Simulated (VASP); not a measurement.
Crystal: KFeF3.

```
Fe K F
1.0
     4.11980    0.00000    0.00000
     0.00000    4.11980    0.00000
     0.00000    0.00000    4.11980
Fe K F
1 1 3
Direct
  0.00000 0.00000 0.00000
  0.50000 0.50000 0.50000
  0.00000 0.00000 0.50000
  0.00000 0.50000 0.00000
  0.50000 0.00000 0.00000
```

* Program: VASP 6.6.1
* Task: relaxation of cell and atoms
* Functional: RPBE
* Dispersion: D4
* Potentials or basis: VASP PAW PBE potentials, release 64 (Fe, K_sv, F)
* Cutoff: 600 eV
* k mesh: 5 × 5 × 5
* Occupations: fermi-dirac, width 0.05 eV
* Spin: collinear spin, ferromagnetic start
* Starting moments: [3.0, 0.0, 0.0, 0.0, 0.0] μB

At the start: pressure 4.0 GPa; volume 13.98 Å³/atom.

**Question.** Where does the relaxation end?

**Answer.** Over 3 steps the energy falls by 9.4 meV/atom and the volume is 14.79 Å³/atom (+5.8 %); space group Pm-3m (No. 221, to 0.05 Å); moment 4.00 μB per cell.

Step by step:
| step | energy change (eV) | largest force (eV/Å) | pressure (GPa) | volume (Å³) |
| --- | --- | --- | --- | --- |
| 1 | 0.0000 | 0.0000 | 3.95 | 69.92 |
| 2 | -0.0464 | 0.0000 | 0.40 | 73.47 |
| 3 | -0.0469 | 0.0000 | -0.02 | 73.96 |

Final structure:
```
Fe K F
1.0
     4.19751    0.00000    0.00000
     0.00000    4.19751    0.00000
     0.00000    0.00000    4.19751
Fe K F
1 1 3
Direct
  0.00000 0.00000 0.00000
  0.50000 0.50000 0.50000
  0.00000 0.00000 0.50000
  0.00000 0.50000 0.00000
  0.50000 0.00000 0.00000
```

Caveat: the PAW data sets were made with another functional, which shifts forces and pressure a little; a cell with one magnetic atom can't hold antiferromagnetic order, which such compounds often take; pairwise dispersion overbinds metals, which lowers pressure and volume.

Run time: the RPBE+D4 cell relaxation behind this (5 atoms in its input) took 2.1 min of wall time on one MPI rank of Intel Xeon Platinum 8488C (Sapphire Rapids). Launch command: `mpirun -np 1 vasp_std > vasp.out`. The host was shared with other jobs, which can slow a run.
